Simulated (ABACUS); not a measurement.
# LiTaO3 (R3c) in ABACUS: single point with PBEsol

Aim: the single point of LiTaO3 with PBEsol.

Program: ABACUS 3.10.1. These are calculated values, not measurements. Logs are shortened: lines on timing, memory, paths and dates and some standing lists are left out, and cuts for length are marked.

## 1. The crystal as given

Symmetry: R3c, No. 161, trigonal system. Conventional cell: a = 5.154 Å, b = 5.154 Å, c = 13.783 Å, α = 90.00°, β = 90.00°, γ = 120.00°. Around Ta (site symmetry 3) lie 6 O at 1.91 to 2.07 Å. O (site symmetry 1) has 2 Ta at 1.91 to 2.07 Å and 1 Li at 2.04 Å as nearest neighbours. Li (site symmetry 3) is surrounded by 6 O at 2.04 to 2.31 Å.

## 2. Single point, PBEsol

Input file run_abacus.py:

```python
"""ABACUS run from a structure file: ASE reads it, the script writes STRU, KPT and INPUT."""
import re
import subprocess
import spglib
from ase import Atoms
from ase.io import read
from ase.units import Bohr

atoms = read("LiTaO3.cif")
cell, frac, numbers = spglib.standardize_cell((atoms.cell[:], atoms.get_scaled_positions(), atoms.numbers), to_primitive=True, symprec=1e-4)
atoms = Atoms(numbers=numbers, cell=cell, scaled_positions=frac, pbc=True)  # the primitive cell
atoms = atoms[(-atoms.numbers).argsort(kind="stable")]  # ABACUS lists atoms element by element
pseudo = {'Ta': 'Ta.upf', 'O': 'O.upf', 'Li': 'Li.upf'}
orbital = {}
magmoms = None
kmesh = [5, 5, 5]
params = {
    'suffix': 'LiTaO3',
    'calculation': 'scf',
    'basis_type': 'pw',
    'pseudo_dir': './',
    'symmetry': 1,
    'dft_functional': 'pbesol',
    'ecutwfc': 84,
    'pseudo_rcut': 7,
    'nspin': 1,
    'nbands': 47,
    'ks_solver': 'dav',
    'smearing_method': 'fd',
    'smearing_sigma': 0.00367493,
    'scf_thr': 1e-08,
    'scf_nmax': 100,
    'mixing_type': 'broyden',
    'mixing_beta': 0.7,
    'cal_force': 1,
    'cal_stress': 1,
    'out_chg': 1,
    'out_pot': 2,
    'out_elf': 1,
}

symbols = atoms.get_chemical_symbols()
elements = list(dict.fromkeys(symbols))
lines = ["ATOMIC_SPECIES"] + [f"{e} {atoms.get_masses()[symbols.index(e)]:.4f} {pseudo[e]}" for e in elements]
if orbital:
    lines += ["", "NUMERICAL_ORBITAL"] + [orbital[e] for e in elements]
lines += ["", "LATTICE_CONSTANT", f"{1 / Bohr:.10f}", "", "LATTICE_VECTORS"]
lines += [" ".join(f"{x:.10f}" for x in v) for v in atoms.cell]
lines += ["", "ATOMIC_POSITIONS", "Direct"]
for e in elements:
    lines += ["", e, "0.0", str(symbols.count(e))]
    for i, p in enumerate(atoms.get_scaled_positions(wrap=False)):
        if symbols[i] == e:
            mag = "" if magmoms is None else " mag " + " ".join(str(x) for x in (magmoms[i] if isinstance(magmoms[i], list) else [magmoms[i]]))
            lines.append(" ".join(f"{x:.10f}" for x in p) + " 1 1 1" + mag)
open("STRU", "w").write("\n".join(lines) + "\n")
open("KPT", "w").write("K_POINTS\n0\nGamma\n%d %d %d 0 0 0\n" % tuple(kmesh))
open("INPUT", "w").write("INPUT_PARAMETERS\n" + "".join(f"{k:<20s}{v}\n" for k, v in params.items()))

done = subprocess.run(['mpirun', '-np', '4', 'abacus'])
if done.returncode:
    raise SystemExit(done.returncode)
log = open("OUT.LiTaO3/running_scf.log").read()
print("final energy (eV):", re.findall(r"FINAL_ETOT_IS (\S+)", log))
```

Input file LiTaO3.cif:

```cif
data_LiTaO3
_cell_length_a 5.15400000
_cell_length_b 5.15400000
_cell_length_c 13.78300000
_cell_angle_alpha 90.00000000
_cell_angle_beta 90.00000000
_cell_angle_gamma 120.00000000
_space_group_name_H-M_alt 'R3c'
_space_group_name_Hall 'R 3 -2"c'
_space_group_IT_number 161
loop_
_space_group_symop_operation_xyz
'x,y,z'
'-y,x-y,z'
'-x+y,-x,z'
'-y,-x,z+1/2'
'-x+y,y,z+1/2'
'x,x-y,z+1/2'
'x+2/3,y+1/3,z+1/3'
'-y+2/3,x-y+1/3,z+1/3'
'-x+y+2/3,-x+1/3,z+1/3'
'-y+2/3,-x+1/3,z+5/6'
'-x+y+2/3,y+1/3,z+5/6'
'x+2/3,x-y+1/3,z+5/6'
'x+1/3,y+2/3,z+2/3'
'-y+1/3,x-y+2/3,z+2/3'
'-x+y+1/3,-x+2/3,z+2/3'
'-y+1/3,-x+2/3,z+1/6'
'-x+y+1/3,y+2/3,z+1/6'
'x+1/3,x-y+2/3,z+1/6'
loop_
_atom_site_label
_atom_site_type_symbol
_atom_site_symmetry_multiplicity
_atom_site_Wyckoff_symbol
_atom_site_fract_x
_atom_site_fract_y
_atom_site_fract_z
_atom_site_occupancy
Ta1 Ta 6 a 0.3333333333 0.6666666667 0.1675666667 1
O1 O 18 b 0.3828033333 0.3727666667 0.2364666667 1
Li1 Li 6 a 0.6666666667 0.3333333333 0.1141333333 1
```

Potentials or basis: PseudoDojo NC SR 0.4.1 PBE standard, plane waves.

On the command line:

```bash
OMP_NUM_THREADS=1 python run_abacus.py > log
```

running log:

```text
ABACUS v3.10.1

               Atomic-orbital Based Ab-initio Computation at UStc

 ------------------------------------------------------------------------------------

 READING GENERAL INFORMATION
                           global_out_dir = OUT.LiTaO3/
                           global_in_card = INPUT
                               pseudo_dir = ./
                              orbital_dir =
                                    DSIZE = 4
                                    GSIZE = 1

 READING UNITCELL INFORMATION
                                    ntype = 3
                  lattice constant (Bohr) = 1.88973
              lattice constant (Angstrom) = 1

 READING ATOM TYPE 1
                               atom label = Ta
                      L=0, number of zeta = 1
                      L=1, number of zeta = 1
                      L=2, number of zeta = 1
             number of atom for this type = 2

 READING ATOM TYPE 2
                               atom label = O
                      L=0, number of zeta = 1
                      L=1, number of zeta = 1
                      L=2, number of zeta = 1
             number of atom for this type = 6

 READING ATOM TYPE 3
                               atom label = Li
                      L=0, number of zeta = 1
                      L=1, number of zeta = 1
                      L=2, number of zeta = 1
             number of atom for this type = 2

                        TOTAL ATOM NUMBER = 10
DIRECT COORDINATES
    atom                   x                   y                   z     mag                  vx                  vy                  vz
taud_Ta1            0.5009000000        0.5009000000        0.5009000000  0.0000        0.0000000000        0.0000000000        0.0000000000
taud_Ta2            0.0009000000        0.0009000000        0.0009000000  0.0000        0.0000000000        0.0000000000        0.0000000000
taud_O1            0.6192700000        0.2264300000        0.8637000000  0.0000        0.0000000000        0.0000000000        0.0000000000
taud_O2            0.8637000000        0.6192700000        0.2264300000  0.0000        0.0000000000        0.0000000000        0.0000000000
taud_O3            0.2264300000        0.8637000000        0.6192700000  0.0000        0.0000000000        0.0000000000        0.0000000000
taud_O4            0.3637000000        0.7264300000        0.1192700000  0.0000        0.0000000000        0.0000000000        0.0000000000
taud_O5            0.7264300000        0.1192700000        0.3637000000  0.0000        0.0000000000        0.0000000000        0.0000000000
taud_O6            0.1192700000        0.3637000000        0.7264300000  0.0000        0.0000000000        0.0000000000        0.0000000000
taud_Li1            0.7807999999        0.7807999999        0.7807999999  0.0000        0.0000000000        0.0000000000        0.0000000000
taud_Li2            0.2807999999        0.2807999999        0.2807999999  0.0000        0.0000000000        0.0000000000        0.0000000000

                          Volume (Bohr^3) = 713.245
                             Volume (A^3) = 105.692

 Lattice vectors: (Cartesian coordinate: in unit of a_0)
               +2.577            +1.48783            +4.59433
               -2.577            +1.48783            +4.59433
                   +0            -2.97566            +4.59433
 Reciprocal vectors: (Cartesian coordinate: in unit of 2 pi/a_0)
            +0.194024            +0.11202          +0.0725531
            -0.194024            +0.11202          +0.0725531
                   +0            -0.22404          +0.0725531
 The esolver type has been set to : ksdft_pw

                PAO radial cut off (Bohr) = 7

 Read in pseudopotential file is Ta.upf
                     pseudopotential type = NC
          exchange-correlation functional = PBE
                 nonlocal core correction = 1
                        valence electrons = 13
                                     lmax = 3
                           number of zeta = 4
                     number of projectors = 8
                           L of projector = 0
                           L of projector = 0
                           L of projector = 1
                           L of projector = 1
                           L of projector = 2
                           L of projector = 2
                           L of projector = 3
                           L of projector = 3
 XC functional updated to : pbesol
          exchange-correlation functional = PBESOL
                PAO radial cut off (Bohr) = 7

 Read in pseudopotential file is O.upf
                     pseudopotential type = NC
          exchange-correlation functional = PBE
                 nonlocal core correction = 1
                        valence electrons = 6
                                     lmax = 2
                           number of zeta = 2
                     number of projectors = 5
                           L of projector = 0
                           L of projector = 0
                           L of projector = 1
                           L of projector = 1
                           L of projector = 2
[... 154 lines left out ...]
[... K-POINTS CARTESIAN COORDINATES: 19 rows ...]

[... K-POINTS DIRECT COORDINATES: 19 rows ...]

 SETUP PLANE WAVES FOR WAVE FUNCTIONS
     energy cutoff for wavefunc (unit:Ry) = 84
              fft grid for wave functions = [ 64, 64, 64 ]
                    number of plane waves = 11283
                         number of sticks = 679

 PARALLEL PW FOR WAVE FUNCTIONS
     PROC   COLUMNS(POT)             PW
        1            169           2820
        2            170           2821
        3            170           2821
        4            170           2821
 --------------- sum -------------------
        4            679          11283

 SETUP NONLOCAL PSEUDOPOTENTIALS IN PLANE WAVE BASIS
 Ta non-local projectors:
 projector 1 L=0
 projector 2 L=0
 projector 3 L=1
 projector 4 L=1
 projector 5 L=2
 projector 6 L=2
 projector 7 L=3
 projector 8 L=3
 O non-local projectors:
 projector 1 L=0
 projector 2 L=0
 projector 3 L=1
 projector 4 L=1
 projector 5 L=2
 Li non-local projectors:
 projector 1 L=0
 projector 2 L=0
 projector 3 L=1
 projector 4 L=1
      TOTAL NUMBER OF NONLOCAL PROJECTORS = 158

 Init Non-Local PseudoPotential table :
 Init Non-Local-Pseudopotential done.

                                     npwx = 2325

 Make real space PAO into reciprocal space.
       max mesh points in Pseudopotential = 701
     dq(describe PAO in reciprocal space) = 0.01
                                    max q = 1104

 number of pseudo atomic orbitals for Ta is 4
WARNING: norm of atomic wavefunction # 3 of atomic type Ta is 0.99842, renormalized
WARNING: norm of atomic wavefunction # 4 of atomic type Ta is 0.994991, renormalized

 number of pseudo atomic orbitals for O is 2
WARNING: norm of atomic wavefunction # 2 of atomic type O is 0.999977, renormalized

 number of pseudo atomic orbitals for Li is 2
WARNING: norm of atomic wavefunction # 2 of atomic type Li is 0.9729, renormalized

 -------------------------------------------
 SELF-CONSISTENT
 -------------------------------------------
                                 init_chg = atomic

 PW ALGORITHM --------------- ION=   1  ELEC=   1--------------------------------

 Density error is 2.96954112531
                          Error Threshold = 0.01
----------------------------------------------------------
     Energy           Rydberg                 eV
----------------------------------------------------------
 E_KohnSham     -486.0559414003      -6613.1303497983
 E_Harris       -480.8103804623      -6541.7608318349
 E_Fermi        0.7589692062         10.3263058115
----------------------------------------------------------
[... 99 lines left out ...]
 Density error is 8.03942729637e-10
                          Error Threshold = 4.34278148721e-11
----------------------------------------------------------
     Energy           Rydberg                 eV
----------------------------------------------------------
 E_KohnSham     -487.3708631735      -6631.0207783381
 E_KS(sigma->0) -487.3708631735      -6631.0207783381
 E_Harris       -487.3705891382      -6631.0170498968
 E_band         -44.0123938065       -598.8193383883
 E_one_elec     -146.9897083440      -1999.8975808371
 E_Hartree      104.0417418280       1415.5605187054
 E_xc           -114.8237419870      -1562.2571567052
 E_Ewald        -329.5991546704      -4484.4265595012
 E_entropy(-TS) -0.0000000000        -0.0000000000
 E_descf        0.0000000000         0.0000000000
 E_exx          0.0000000000         0.0000000000
 E_Fermi        0.6801495693         9.2539096353
----------------------------------------------------------

 charge density convergence is achieved
 final etot is -6631.0207783 eV
 EFERMI = 9.2539096353 eV
The vacuum level is 1.2018701589 eV

 STATE ENERGY(eV) AND OCCUPATIONS    NSPIN == 1
 1/19 kpoint (Cartesian) = 0.0000 0.0000 0.0000 (2308 pws)
       1       -59.2022      0.0160000
       2       -59.1975      0.0160000
       3       -34.5140      0.0160000
       4       -34.5110      0.0160000
       5       -25.9447      0.0160000
       6       -25.9447      0.0160000
[... 284 lines left out ...]
      46        18.4239    4.30237e-81
      47        18.8703    5.70998e-85

[... levels at 13 further k points ...]

------------------------------------------------------------------------------------------
 TOTAL-FORCE (eV/Angstrom)
------------------------------------------------------------------------------------------
                       Ta1         0.0000000000         0.0000000000        -0.1092259147
                       Ta2         0.0000000000         0.0000000000        -0.1092259147
                        O1         0.0106326870         0.0078776006         0.0172055335
                        O2        -0.0121385457         0.0052693767         0.0172055335
                        O3         0.0015058587        -0.0131469773         0.0172055335
                        O4        -0.0015058587        -0.0131469773         0.0172055335
                        O5        -0.0106326870         0.0078776006         0.0172055335
                        O6         0.0121385457         0.0052693767         0.0172055335
                       Li1         0.0000000000         0.0000000000         0.0576093142
                       Li2         0.0000000000         0.0000000000         0.0576093142
------------------------------------------------------------------------------------------

----------------------------------------------------------------
 TOTAL-STRESS (KBAR)
----------------------------------------------------------------
       -11.4064546457         0.0000000000        -0.0000000000
        -0.0000000000       -11.4064546457        -0.0000000000
        -0.0000000000         0.0000000000       -11.9745901285
----------------------------------------------------------------
 TOTAL-PRESSURE: -11.595833 KBAR

 --------------------------------------------
 !FINAL_ETOT_IS -6631.0207783380556066 eV
 --------------------------------------------
```

Run time: 45 s. Hardware: 4 MPI ranks of Intel Xeon 6975P-C (Granite Rapids), shared host; peak memory 0.52 GiB.

What came out:

```
Free energy            : -6631.0208 eV
Pressure               : -1.2 GPa
Largest force          : 0.109 eV/Å
Band gap on the k mesh : 3.86 eV, indirect (least direct gap 3.88 eV)
```

Forces in eV/Å, atoms in the order of the input:
```
Ta   0.000  0.000 -0.109
Ta   0.000  0.000 -0.109
O    0.011  0.008  0.017
O   -0.012  0.005  0.017
O    0.002 -0.013  0.017
O   -0.002 -0.013  0.017
O   -0.011  0.008  0.017
O    0.012  0.005  0.017
Li   0.000  0.000  0.058
Li   0.000  0.000  0.058
```

Caveat: the potentials were made for another functional, which shifts forces and pressure; spin-orbit coupling is left out, which moves the levels of the heavy elements; an odd mesh through Γ misses points on the zone boundary, where band edges often lie.
